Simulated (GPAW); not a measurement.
# Cs2InAgCl6 (Fm-3m) in GPAW: settings compared

Aim: see how the results for Cs2InAgCl6 move with the level of theory and the settings. Levels: PBEsol, PBEsol+D3(BJ). Tasks: relaxation of cell and atoms.

All numbers are computed with GPAW 26.7.0; they aren't measurements. Logs are shortened: lines on timing, memory, paths and dates and some standing lists are left out, and cuts for length are marked. The log counts tension as positive stress, the text compression.

## (1) The structure

The structure is cubic, space group Fm-3m (No. 225). The conventional cell has a = 10.469 Å, b = 10.469 Å, c = 10.469 Å, α = 90.00°, β = 90.00°, γ = 90.00°. Cs (site symmetry -43m) is surrounded by 12 Cl at 3.70 Å. In (site symmetry m-3m) has 6 Cl at 2.51 Å as nearest neighbours. Around Ag (site symmetry m-3m) lie 6 Cl at 2.72 Å. Around Cl (site symmetry 4mm) lie 1 In at 2.51 Å and 1 Ag at 2.72 Å.

## (2) Relaxation of cell and atoms, PBEsol

The input, run.py:

```python
from ase.filters import FrechetCellFilter
from ase.io import read, write
from ase.optimize import BFGS
from gpaw import GPAW, PW, setup_paths

setup_paths.insert(0, '.')

atoms = read('POSCAR')

calc = GPAW(mode=PW(600),
            xc='PBEsol',
            kpts={'size': (4, 4, 4), 'gamma': True},
            occupations={'name': 'fermi-dirac', 'width': 0.05},
            nbands=72,
            convergence={'density': 1e-05, 'forces': 0.0001},
            maxiter=150,
            txt='gpaw.txt')
atoms.calc = calc
opt = BFGS(FrechetCellFilter(atoms), trajectory='relax.traj', logfile='-')
done = opt.run(fmax=0.02, steps=60)
calc.write('gs.gpw')
write('result.traj', atoms)
print('Converged:', done)
print('Cell:', atoms.cell.cellpar().round(4))
print('Volume:', round(atoms.get_volume(), 4))
print(atoms.get_scaled_positions().round(5))
```

The input, POSCAR:

```
Cs2InAgCl6
1.0
    0.0000000000      5.2345000000      5.2345000000
    5.2345000000      0.0000000000      5.2345000000
    5.2345000000      5.2345000000      0.0000000000
Cs In Ag Cl
2 1 1 6
Direct
    0.7500000000      0.7500000000      0.7500000000
    0.2500000000      0.2500000000      0.2500000000
    0.0000000000      0.0000000000      0.0000000000
    0.5000000000      0.5000000000      0.5000000000
    0.7602100000      0.7602100000      0.2397900000
    0.2397900000      0.2397900000      0.7602100000
    0.7602100000      0.2397900000      0.7602100000
    0.2397900000      0.7602100000      0.7602100000
    0.2397900000      0.7602100000      0.2397900000
    0.7602100000      0.2397900000      0.2397900000
```

Potentials or basis: PAW data sets generated in the run's folder for this functional, pw.

On the command line:

```console
> gpaw-setup -f PBEsol Ag Cl Cs In
> OMP_NUM_THREADS=1 python run.py
```

gpaw.txt:

```text
__  _  _
 | _ |_)|_||  |
 |__||  | ||/\| - 26.7.0

Input parameters:
  mode=PW(ecut=600.0),
  convergence={'density': 1e-05, 'forces': 0.0001},
  kpts=MonkhorstPack(size=(4, 4, 4), gamma=True),
  maxiter=150,
  nbands=72,
  occupations=Occupations(name='fermi-dirac', width=0.05),
  xc=XC(name='PBEsol')

Diagonalizing LCAO Hamiltonian
Converting LCAO to pw mode

                               Cs
                       Cl

                        Cl

                Cl     Ag    Cl
                     Cl

                       Cl

               Cs

       In

Atoms  # Å, Bohr magnetons
|   | symbol |        x |        y |        z |    initial magnetic moments |
|---|--------|----------|----------|----------|-----------------------------|
| 0 |     Cs | 7.851750 | 7.851750 | 7.851750 | ( 0.0000,  0.0000,  0.0000) |
| 1 |     Cs | 2.617250 | 2.617250 | 2.617250 | ( 0.0000,  0.0000,  0.0000) |
| 2 |     In | 0.000000 | 0.000000 | 0.000000 | ( 0.0000,  0.0000,  0.0000) |
| 3 |     Ag | 5.234500 | 5.234500 | 5.234500 | ( 0.0000,  0.0000,  0.0000) |
| 4 |     Cl | 5.234500 | 5.234500 | 7.958638 | ( 0.0000,  0.0000,  0.0000) |
| 5 |     Cl | 5.234500 | 5.234500 | 2.510362 | ( 0.0000,  0.0000,  0.0000) |
| 6 |     Cl | 5.234500 | 7.958638 | 5.234500 | ( 0.0000,  0.0000,  0.0000) |
| 7 |     Cl | 7.958638 | 5.234500 | 5.234500 | ( 0.0000,  0.0000,  0.0000) |
| 8 |     Cl | 5.234500 | 2.510362 | 5.234500 | ( 0.0000,  0.0000,  0.0000) |
| 9 |     Cl | 2.510362 | 5.234500 | 5.234500 | ( 0.0000,  0.0000,  0.0000) |

Unit cell  # Å
| periodic |        x |        y |        z |  lengths |    angles |
|----------|----------|----------|----------|----------|-----------|
|      yes | 0.000000 | 5.234500 | 5.234500 | 7.402701 | 60.000000 |
|      yes | 5.234500 | 0.000000 | 5.234500 | 7.402701 | 60.000000 |
|      yes | 5.234500 | 5.234500 | 0.000000 | 7.402701 | 60.000000 |

Number of symmetries: 48
Symmetry operations  # r_c * U_cc + t_c -> r_c
|    | kind |            matrix            |
|----|------|------------------------------|
|  0 |  σ   |  1, 0, 0,  1, 0,-1,  1,-1, 0 |
|  1 |  C2  |  1, 0, 0,  1,-1, 0,  1, 0,-1 |
|  2 |  E   |  1, 0, 0,  0, 1, 0,  0, 0, 1 |
|  3 |  σ   |  1, 0, 0,  0, 0, 1,  0, 1, 0 |
|  4 |  C4  |  1, 0,-1,  1, 0, 0,  1,-1, 0 |
|  5 |  S6  |  1, 0,-1,  1,-1, 0,  1, 0, 0 |
|  6 |  σ   |  1, 0,-1,  0, 1,-1,  0, 0,-1 |
|  7 |  C3  |  1, 0,-1,  0, 0,-1,  0, 1,-1 |
|  8 |  S6  |  1,-1, 0,  1, 0, 0,  1, 0,-1 |
|  9 |  C4  |  1,-1, 0,  1, 0,-1,  1, 0, 0 |
| 10 |  C3  |  1,-1, 0,  0,-1, 1,  0,-1, 0 |
| 11 |  σ   |  1,-1, 0,  0,-1, 0,  0,-1, 1 |
| 12 |  σ   |  0, 1, 0,  1, 0, 0,  0, 0, 1 |
| 13 |  C4  |  0, 1, 0,  0, 1,-1, -1, 1, 0 |
[... 309 lines left out ...]
               Cs

       In

Atoms  # Å, Bohr magnetons
|   | symbol |        x |         y |         z |    initial magnetic moments |
|---|--------|----------|-----------|-----------|-----------------------------|
| 0 |     Cs | 7.851028 |  7.851028 |  7.851028 | ( 0.0000,  0.0000,  0.0000) |
| 1 |     Cs | 2.617009 |  2.617009 |  2.617009 | ( 0.0000,  0.0000,  0.0000) |
| 2 |     In | 0.000000 | -0.000000 | -0.000000 | ( 0.0000,  0.0000,  0.0000) |
| 3 |     Ag | 5.234019 |  5.234019 |  5.234019 | ( 0.0000,  0.0000,  0.0000) |
| 4 |     Cl | 5.234019 |  5.234019 |  7.953625 | ( 0.0000,  0.0000,  0.0000) |
| 5 |     Cl | 5.234019 |  5.234019 |  2.514412 | ( 0.0000,  0.0000,  0.0000) |
| 6 |     Cl | 5.234019 |  7.953625 |  5.234019 | ( 0.0000,  0.0000,  0.0000) |
| 7 |     Cl | 7.953625 |  5.234019 |  5.234019 | ( 0.0000,  0.0000,  0.0000) |
| 8 |     Cl | 5.234019 |  2.514412 |  5.234019 | ( 0.0000,  0.0000,  0.0000) |
| 9 |     Cl | 2.514412 |  5.234019 |  5.234019 | ( 0.0000,  0.0000,  0.0000) |
[... 294 lines left out ...]
Gap: 1.003 eV
Transition (v -> c):
  (s=0, k=0, n=44, [0.00, 0.00, 0.00]) -> (s=0, k=0, n=45, [0.00, 0.00, 0.00])
No difference between direct/indirect transitions

Stress tensor  # eV/Ang^3
|        x |         y |         z |
|----------|-----------|-----------|
| 0.002593 |  0.000000 |  0.000000 |
| 0.000000 |  0.002593 | -0.000000 |
| 0.000000 | -0.000000 |  0.002593 |

Forces  # eV/Ang
|        x |        y |        z |
|----------|----------|----------|
| -0.00000 | -0.00000 |  0.00000 |  # Cs   0
| -0.00000 |  0.00000 |  0.00000 |  # Cs   1
|  0.00000 | -0.00000 |  0.00000 |  # In   2
|  0.00000 |  0.00000 |  0.00000 |  # Ag   3
|  0.00000 |  0.00000 | -0.25795 |  # Cl   4
| -0.00000 |  0.00000 |  0.25795 |  # Cl   5
|  0.00000 | -0.25795 |  0.00000 |  # Cl   6
| -0.25795 | -0.00000 |  0.00000 |  # Cl   7
| -0.00000 |  0.25795 | -0.00000 |  # Cl   8
|  0.25795 |  0.00000 |  0.00000 |  # Cl   9
[... 11 lines left out ...]
                       Cl
               Cs

       In

Atoms  # Å, Bohr magnetons
|   | symbol |        x |         y |        z |    initial magnetic moments |
|---|--------|----------|-----------|----------|-----------------------------|
| 0 |     Cs | 7.844675 |  7.844675 | 7.844675 | ( 0.0000,  0.0000,  0.0000) |
| 1 |     Cs | 2.614892 |  2.614892 | 2.614892 | ( 0.0000,  0.0000,  0.0000) |
| 2 |     In | 0.000000 | -0.000000 | 0.000000 | ( 0.0000,  0.0000,  0.0000) |
| 3 |     Ag | 5.229783 |  5.229783 | 5.229783 | ( 0.0000,  0.0000,  0.0000) |
| 4 |     Cl | 5.229783 |  5.229783 | 7.919015 | ( 0.0000,  0.0000,  0.0000) |
| 5 |     Cl | 5.229783 |  5.229783 | 2.540551 | ( 0.0000,  0.0000,  0.0000) |
| 6 |     Cl | 5.229783 |  7.919015 | 5.229783 | ( 0.0000,  0.0000,  0.0000) |
| 7 |     Cl | 7.919015 |  5.229783 | 5.229783 | ( 0.0000,  0.0000,  0.0000) |
| 8 |     Cl | 5.229783 |  2.540551 | 5.229783 | ( 0.0000,  0.0000,  0.0000) |
| 9 |     Cl | 2.540551 |  5.229783 | 5.229783 | ( 0.0000,  0.0000,  0.0000) |
[... 332 lines left out ...]
                       Cl
               Cs

       In

Atoms  # Å, Bohr magnetons
|   | symbol |        x |         y |        z |    initial magnetic moments |
|---|--------|----------|-----------|----------|-----------------------------|
| 0 |     Cs | 7.842763 |  7.842763 | 7.842763 | ( 0.0000,  0.0000,  0.0000) |
| 1 |     Cs | 2.614254 |  2.614254 | 2.614254 | ( 0.0000,  0.0000,  0.0000) |
| 2 |     In | 0.000000 | -0.000000 | 0.000000 | ( 0.0000,  0.0000,  0.0000) |
| 3 |     Ag | 5.228509 |  5.228509 | 5.228509 | ( 0.0000,  0.0000,  0.0000) |
| 4 |     Cl | 5.228509 |  5.228509 | 7.915208 | ( 0.0000,  0.0000,  0.0000) |
| 5 |     Cl | 5.228509 |  5.228509 | 2.541809 | ( 0.0000,  0.0000,  0.0000) |
| 6 |     Cl | 5.228509 |  7.915208 | 5.228509 | ( 0.0000,  0.0000,  0.0000) |
| 7 |     Cl | 7.915208 |  5.228509 | 5.228509 | ( 0.0000,  0.0000,  0.0000) |
| 8 |     Cl | 5.228509 |  2.541809 | 5.228509 | ( 0.0000,  0.0000,  0.0000) |
| 9 |     Cl | 2.541809 |  5.228509 | 5.228509 | ( 0.0000,  0.0000,  0.0000) |

Unit cell  # Å
| periodic |         x |         y |         z |  lengths |    angles |
|----------|-----------|-----------|-----------|----------|-----------|
|      yes | -0.000000 |  5.228509 |  5.228509 | 7.394228 | 60.000000 |
|      yes |  5.228509 | -0.000000 |  5.228509 | 7.394228 | 60.000000 |
|      yes |  5.228509 |  5.228509 | -0.000000 | 7.394228 | 60.000000 |

Number of symmetries: 48
Symmetry operations  # r_c * U_cc + t_c -> r_c
|    | kind |            matrix            |
|----|------|------------------------------|
|  0 |  σ   |  1, 0, 0,  1, 0,-1,  1,-1, 0 |
|  1 |  C2  |  1, 0, 0,  1,-1, 0,  1, 0,-1 |
|  2 |  E   |  1, 0, 0,  0, 1, 0,  0, 0, 1 |
|  3 |  σ   |  1, 0, 0,  0, 0, 1,  0, 1, 0 |
|  4 |  C4  |  1, 0,-1,  1, 0, 0,  1,-1, 0 |
|  5 |  S6  |  1, 0,-1,  1,-1, 0,  1, 0, 0 |
|  6 |  σ   |  1, 0,-1,  0, 1,-1,  0, 0,-1 |
|  7 |  C3  |  1, 0,-1,  0, 0,-1,  0, 1,-1 |
|  8 |  S6  |  1,-1, 0,  1, 0, 0,  1, 0,-1 |
|  9 |  C4  |  1,-1, 0,  1, 0,-1,  1, 0, 0 |
| 10 |  C3  |  1,-1, 0,  0,-1, 1,  0,-1, 0 |
| 11 |  σ   |  1,-1, 0,  0,-1, 0,  0,-1, 1 |
| 12 |  σ   |  0, 1, 0,  1, 0, 0,  0, 0, 1 |
| 13 |  C4  |  0, 1, 0,  0, 1,-1, -1, 1, 0 |
[... 269 lines left out ...]
Gap: 0.808 eV
Transition (v -> c):
  (s=0, k=0, n=44, [0.00, 0.00, 0.00]) -> (s=0, k=0, n=45, [0.00, 0.00, 0.00])
No difference between direct/indirect transitions

Stress tensor  # eV/Ang^3
|        x |         y |         z |
|----------|-----------|-----------|
| 0.004411 |  0.000000 |  0.000000 |
| 0.000000 |  0.004411 | -0.000000 |
| 0.000000 | -0.000000 |  0.004411 |

Forces  # eV/Ang
|        x |        y |        z |
|----------|----------|----------|
|  0.00000 | -0.00000 | -0.00000 |  # Cs   0
| -0.00000 |  0.00000 |  0.00000 |  # Cs   1
|  0.00000 | -0.00000 | -0.00000 |  # In   2
|  0.00000 |  0.00000 | -0.00000 |  # Ag   3
|  0.00000 | -0.00000 |  0.01784 |  # Cl   4
|  0.00000 |  0.00000 | -0.01784 |  # Cl   5
|  0.00000 |  0.01784 | -0.00000 |  # Cl   6
|  0.01784 |  0.00000 |  0.00000 |  # Cl   7
| -0.00000 | -0.01784 |  0.00000 |  # Cl   8
| -0.01784 | -0.00000 | -0.00000 |  # Cl   9
[... 326 lines left out ...]
Gap: 0.761 eV
Transition (v -> c):
  (s=0, k=0, n=44, [0.00, 0.00, 0.00]) -> (s=0, k=0, n=45, [0.00, 0.00, 0.00])
No difference between direct/indirect transitions

Stress tensor  # eV/Ang^3
|         x |         y |         z |
|-----------|-----------|-----------|
|  0.003797 | -0.000000 |  0.000000 |
| -0.000000 |  0.003797 | -0.000000 |
|  0.000000 | -0.000000 |  0.003797 |

Forces  # eV/Ang
|        x |        y |        z |
|----------|----------|----------|
| -0.00000 | -0.00000 | -0.00000 |  # Cs   0
|  0.00000 | -0.00000 |  0.00000 |  # Cs   1
| -0.00000 | -0.00000 |  0.00000 |  # In   2
|  0.00000 | -0.00000 |  0.00000 |  # Ag   3
| -0.00000 | -0.00000 |  0.07152 |  # Cl   4
|  0.00000 | -0.00000 | -0.07152 |  # Cl   5
| -0.00000 |  0.07152 |  0.00000 |  # Cl   6
|  0.07152 |  0.00000 | -0.00000 |  # Cl   7
|  0.00000 | -0.07152 | -0.00000 |  # Cl   8
| -0.07152 | -0.00000 |  0.00000 |  # Cl   9
[... 676 lines left out ...]
Gap: 0.752 eV
Transition (v -> c):
  (s=0, k=0, n=44, [0.00, 0.00, 0.00]) -> (s=0, k=0, n=45, [0.00, 0.00, 0.00])
No difference between direct/indirect transitions

Stress tensor  # eV/Ang^3
|         x |        y |         z |
|-----------|----------|-----------|
|  0.000719 | 0.000000 | -0.000000 |
|  0.000000 | 0.000719 |  0.000000 |
| -0.000000 | 0.000000 |  0.000719 |

Forces  # eV/Ang
|        x |        y |        z |
|----------|----------|----------|
| -0.00000 |  0.00000 | -0.00000 |  # Cs   0
|  0.00000 | -0.00000 |  0.00000 |  # Cs   1
|  0.00000 |  0.00000 |  0.00000 |  # In   2
|  0.00000 |  0.00000 | -0.00000 |  # Ag   3
|  0.00000 | -0.00000 |  0.05896 |  # Cl   4
|  0.00000 |  0.00000 | -0.05896 |  # Cl   5
| -0.00000 |  0.05896 | -0.00000 |  # Cl   6
|  0.05896 |  0.00000 | -0.00000 |  # Cl   7
|  0.00000 | -0.05896 | -0.00000 |  # Cl   8
| -0.05896 | -0.00000 |  0.00000 |  # Cl   9
[... 324 lines left out ...]
Gap: 0.780 eV
Transition (v -> c):
  (s=0, k=0, n=44, [0.00, 0.00, 0.00]) -> (s=0, k=0, n=45, [0.00, 0.00, 0.00])
No difference between direct/indirect transitions

Stress tensor  # eV/Ang^3
|         x |         y |         z |
|-----------|-----------|-----------|
| -0.000041 |  0.000000 |  0.000000 |
|  0.000000 | -0.000041 | -0.000000 |
|  0.000000 | -0.000000 | -0.000041 |

Forces  # eV/Ang
|        x |        y |        z |
|----------|----------|----------|
| -0.00000 | -0.00000 | -0.00000 |  # Cs   0
|  0.00000 |  0.00000 |  0.00000 |  # Cs   1
| -0.00000 |  0.00000 | -0.00000 |  # In   2
| -0.00000 |  0.00000 | -0.00000 |  # Ag   3
|  0.00000 | -0.00000 |  0.01426 |  # Cl   4
| -0.00000 |  0.00000 | -0.01426 |  # Cl   5
| -0.00000 |  0.01426 |  0.00000 |  # Cl   6
|  0.01426 |  0.00000 | -0.00000 |  # Cl   7
|  0.00000 | -0.01426 | -0.00000 |  # Cl   8
| -0.01426 | -0.00000 |  0.00000 |  # Cl   9

# Writing to gs.gpw (mode='')
```

Wall time 18 min (1 thread of Arm Neoverse V1, shared host); peak memory 0.58 GiB.

What came out:

- Free energy: -34.2503 eV
- Relaxed volume: 27.93 Å³/atom
- Relaxed cell: a = 7.338 Å, b = 7.338 Å, c = 7.338 Å, α = 60.00°, β = 60.00°, γ = 60.00°
- Space group after relaxing (to 0.05 Å): Fm-3m (No. 225)
- Energy gained by relaxing: 4.2 meV/atom
- Ionic steps: 8
- Pressure after relaxing: 0.0 GPa
- Largest force after relaxing: 0.014 eV/Å
- Band gap on the k mesh: 0.78 eV, direct

Forces on the atoms (eV/Å):
```
Cs   0.000  0.000  0.000
Cs   0.000  0.000  0.000
In   0.000  0.000  0.000
Ag   0.000  0.000  0.000
Cl   0.000  0.000  0.014
Cl   0.000  0.000 -0.014
Cl   0.000  0.014  0.000
Cl   0.014  0.000  0.000
Cl   0.000 -0.014  0.000
Cl  -0.014  0.000  0.000
```

The path:
```
step  energy change (eV)  largest force (eV/Å)  pressure (GPa)  volume (Å³)
   1              0.0000                0.2997           -0.36       286.85
   2             -0.0072                0.2580           -0.42       286.77
   3             -0.0306                0.0030           -0.71       286.08
   4             -0.0313                0.0178           -0.71       285.87
   5             -0.0348                0.0715           -0.61       284.27
   6             -0.0382                0.0893           -0.41       282.24
   7             -0.0409                0.0590           -0.12       279.94
   8             -0.0417                0.0143            0.01       279.34
```

Final structure:
```
Cs In Ag Cl
1.0
     0.00000    5.18842    5.18842
     5.18842    0.00000    5.18842
     5.18842    5.18842    0.00000
Cs In Ag Cl
2 1 1 6
Direct
  0.75000 0.75000 0.75000
  0.25000 0.25000 0.25000
  0.00000 0.00000 0.00000
  0.50000 0.50000 0.50000
  0.75618 0.75618 0.24382
  0.24382 0.24382 0.75618
  0.75618 0.24382 0.75618
  0.24382 0.75618 0.75618
  0.24382 0.75618 0.24382
  0.75618 0.24382 0.24382
```

Caveat: the real-space grid changes only in steps as the cell moves; spin-orbit coupling is left out, which moves the levels of the heavy elements. PBEsol gaps usually lie below the measured ones, often by a third to a half.

## (3) Relaxation of cell and atoms, PBEsol+D3(BJ)

Changes to run.py since step 2:

```diff
@@ -1,4 +1,7 @@
+from ase import Atoms
+from ase.calculators.mixing import SumCalculator
 from ase.filters import FrechetCellFilter
-from ase.io import read, write
+from ase.io import write
 from ase.optimize import BFGS
+from dftd3.ase import DFTD3
 from gpaw import GPAW, PW, setup_paths
@@ -7,3 +10,17 @@
 
-atoms = read('POSCAR')
+atoms = Atoms(['Cs', 'Cs', 'In', 'Ag', 'Cl', 'Cl', 'Cl', 'Cl', 'Cl', 'Cl'],
+              cell=[[0.0, 5.2345, 5.2345],
+                    [5.2345, 0.0, 5.2345],
+                    [5.2345, 5.2345, 0.0]],
+              scaled_positions=[[0.75, 0.75, 0.75],
+                                [0.25, 0.25, 0.25],
+                                [0.0, 0.0, 0.0],
+                                [0.5, 0.5, 0.5],
+                                [0.76021, 0.76021, 0.23979],
+                                [0.23979, 0.23979, 0.76021],
+                                [0.76021, 0.23979, 0.76021],
+                                [0.23979, 0.76021, 0.76021],
+                                [0.23979, 0.76021, 0.23979],
+                                [0.76021, 0.23979, 0.23979]],
+              pbc=True)
 
@@ -17,3 +34,3 @@
             txt='gpaw.txt')
-atoms.calc = calc
+atoms.calc = SumCalculator([calc, DFTD3(method='pbesol', damping='d3bj')])
 opt = BFGS(FrechetCellFilter(atoms), trajectory='relax.traj', logfile='-')
```

Potentials or basis: PAW data sets generated in the run's folder for this functional, pw.

On the command line:

```console
> gpaw-setup -f PBEsol Ag Cl Cs In
> OMP_NUM_THREADS=1 python run.py
```

Wall time 16 min (1 thread of Arm Neoverse V1, shared host); peak memory 0.56 GiB.

It converged, with:

```yaml
Free_energy: -36.4538 eV
Relaxed_volume: 26.91 Å³/atom
Relaxed_cell: a = 7.246 Å, b = 7.246 Å, c = 7.246 Å, α = 60.00°, β = 60.00°, γ = 60.00°
Space_group_after_relaxing_to_0.05_Å: Fm-3m (No. 225)
Energy_gained_by_relaxing: 13.6 meV/atom
Ionic_steps: 7
Pressure_after_relaxing: 0.0 GPa
Band_gap_on_the_k_mesh: 0.75 eV, direct
Dispersion_energy_per_atom: -0.225 eV
```

Step by step:
| step | energy change (eV) | largest force (eV/Å) | pressure (GPa) | volume (Å³) |
| --- | --- | --- | --- | --- |
| 1 | 0.0000 | 0.3014 | -1.56 | 286.85 |
| 2 | -0.0104 | 0.2636 | -1.59 | 286.51 |
| 3 | -0.0710 | 0.1413 | -1.70 | 282.12 |
| 4 | -0.0764 | 0.1571 | -1.64 | 281.35 |
| 5 | -0.1242 | 0.1962 | -0.51 | 271.53 |
| 6 | -0.1343 | 0.0812 | -0.09 | 269.24 |
| 7 | -0.1361 | 0.0020 | 0.01 | 269.06 |

Final structure:
```
Cs In Ag Cl
1.0
     0.00000    5.12395    5.12395
     5.12395    0.00000    5.12395
     5.12395    5.12395    0.00000
Cs In Ag Cl
2 1 1 6
Direct
  0.75000 0.75000 0.75000
  0.25000 0.25000 0.25000
  0.00000 0.00000 0.00000
  0.50000 0.50000 0.50000
  0.75519 0.75519 0.24481
  0.24481 0.24481 0.75519
  0.75519 0.24481 0.75519
  0.24481 0.75519 0.75519
  0.24481 0.75519 0.24481
  0.75519 0.24481 0.24481
```

Levels at points of the mesh, in eV from the valence-band top:
| k point | band 43 | band 44 | band 45 | band 46 | band 47 | band 48 |
| --- | --- | --- | --- | --- | --- | --- |
| (0.00, 0.00, 0.00) | -1.25 | 0.00 | 0.00 | 0.75 | 4.81 | 4.81 |
| (0.50, 0.50, 0.00) | -1.23 | -1.23 | 0.00 | 3.49 | 5.96 | 6.13 |
| (0.50, 0.50, 0.50) | -1.48 | -0.65 | -0.65 | 2.57 | 3.84 | 6.15 |

Caveat: the real-space grid changes only in steps as the cell moves; spin-orbit coupling is left out, which moves the levels of the heavy elements. Expect the measured gap to be larger: semilocal functionals such as PBEsol lack the derivative discontinuity.
